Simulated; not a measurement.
The cell is AuCl (I4_1/amd) from a database of computed structures; cell and atoms were relaxed with r2SCAN+rVV10. The symmetry is I4_1/amd (No. 141, tetragonal); a = 6.724 Å, c = 8.587 Å in the conventional setting, 24.26 Å³ an atom. Au is surrounded by 2 Cl at 2.31 Å; Cl is surrounded by 2 Au at 2.31 Å.

```cif
data_structure
_symmetry_space_group_name_H-M 'I4_1/amd:1'
_symmetry_Int_Tables_number 141
_cell_length_a 6.7237
_cell_length_b 6.7237
_cell_length_c 8.5871
_cell_angle_alpha 90.000
_cell_angle_beta 90.000
_cell_angle_gamma 90.000
_cell_volume 388.21
loop_
_atom_site_label
_atom_site_type_symbol
_atom_site_symmetry_multiplicity
_atom_site_Wyckoff_symbol
_atom_site_fract_x
_atom_site_fract_y
_atom_site_fract_z
_atom_site_occupancy
Au1 Au 8 c 0.25000 0.50000 0.37500 1
Cl1 Cl 8 e 0.00000 0.00000 0.69063 1
```

3 runs of a plane-wave code on this cell differ in the functional (and in the settings that go with it). Levels are in eV from each run's valence top; v1 is the last filled band, c1 the first empty one.

Run A, mean stress +3.0 GPa (compression positive):
```
point     v4     v3     v2     v1    c1    c2
    Γ  -1.59  -0.62  -0.62   0.00  1.38  1.76
    X  -1.80  -1.80  -0.54  -0.54  2.48  2.48
    P  -1.76  -1.76  -0.77  -0.77  2.47  2.47
    N  -1.50  -1.27  -0.92  -0.46  2.28  2.81
    M  -1.36  -1.36  -0.87  -0.87  2.17  2.17
    S  -1.30  -1.18  -0.97  -0.95  2.20  2.27
```

Run B, mean stress +2.1 GPa (compression positive):
```
point     v4     v3     v2     v1    c1    c2
    Γ  -2.02  -0.78  -0.78   0.00  2.76  3.56
    X  -2.24  -2.24  -0.64  -0.64  4.40  4.40
    P  -2.15  -2.15  -0.87  -0.87  4.31  4.31
    N  -1.90  -1.65  -1.15  -0.53  4.11  4.75
    M  -1.60  -1.60  -1.19  -1.19  3.92  3.92
    S  -1.54  -1.34  -1.30  -1.28  3.96  4.04
```

Run C, mean stress +1.2 GPa (compression positive):
```
point     v4     v3     v2     v1    c1    c2
    Γ  -1.65  -0.66  -0.66   0.00  1.78  2.09
    X  -1.87  -1.87  -0.56  -0.56  2.83  2.83
    P  -1.82  -1.82  -0.79  -0.79  2.83  2.83
    N  -1.57  -1.32  -0.96  -0.47  2.62  3.15
    M  -1.40  -1.40  -0.90  -0.90  2.50  2.50
    S  -1.34  -1.20  -1.01  -0.98  2.54  2.61
```

Q: Match the runs to PBE, r2SCAN, PBE0.

A: A is PBE, B is PBE0, C is r2SCAN. In order of the gap: PBE 1.38, r2SCAN 1.78, PBE0 2.76 eV.

Calculated for a static, non-magnetic cell.

No spin-orbit coupling is included; it can move band edges with weight on the heavy atoms by tenths of an eV.

The stress of a hybrid is loosely converged in these runs.

The meshes of the hybrids are coarse, so their gaps aren't converged to the digits shown.

Cost: 5 timed runs behind this (inputs of 8 atoms) needed 13 s to 3.4 min of wall time each (median 28 s), on 4 threads of Arm Neoverse V1. Among them: PBE band structure, 13 s; r2SCAN single point, 15 s; r2SCAN+rVV10 relaxation, 77 s; PBE0 single point, 3.4 min. Launch command: `dft run input.yaml --threads 4 --pin off --max-ram 5529MiB --backend cpu --events-out ev --progress --plain --runs-dir out`. This isn't a like-for-like benchmark. The hosts were shared, and the program was a development build.
